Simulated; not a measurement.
## ScAg under compression and expansion

```
Sc Ag
1.0
     3.41200    0.00000    0.00000
     0.00000    3.41200    0.00000
     0.00000    0.00000    3.41200
Sc Ag
1 1
Direct
  0.50000 0.50000 0.50000
  0.00000 0.00000 0.00000
```

The cell is COD entry 1509537, as deposited and not checked against the literature; nothing was relaxed.

Methods: DFT, PBE, all-electron LAPW, scalar-relativistic; DFT, PBE, PAW with the program's default frozen-core files, scalar-relativistic.

For LAPW: a Γ-centred 10×10×10 k mesh, Fermi–Dirac smearing of 0.05 eV, basis error target 0.5 meV/atom, no spin polarisation. PAW takes a cutoff of 420 eV at this cell. The runs share mesh, smearing and spin set-up. Plane-wave (PAW) pressures include the program's estimate of the Pulay term.

The cell above is scaled evenly, with fractional coordinates and shape held.

| V/V(cell) | V (Å³/atom) | P, LAPW (GPa) | P, PAW (GPa) | free energy over the lowest listed, PAW (meV/atom) |
| --- | --- | --- | --- | --- |
| 0.9405 | 18.679 | 8.33 | 8.33 | 39.7 |
| 0.9700 | 19.265 | 4.95 | 4.95 | 15.5 |
| 1.0000 | 19.861 | 2.02 | 2.02 | 2.7 |
| 1.0300 | 20.457 | -0.47 | -0.47 | 0.0 |
| 1.0600 | 21.052 | -2.59 | -2.59 | 5.8 |

(1) What do Birch–Murnaghan fits to the pressures give?

Results:

(1) LAPW: V0 = 20.34 Å³/atom, B0 = 81 GPa, B0′ = 4.5; PAW: V0 = 20.34 Å³/atom, B0 = 81 GPa, B0′ = 4.5.

Timing: 10 timed runs behind this (inputs of 2 atoms) took 6.1 to 29 s of wall time each (median 20 s), on one thread (processor not recorded). The program was a development build.
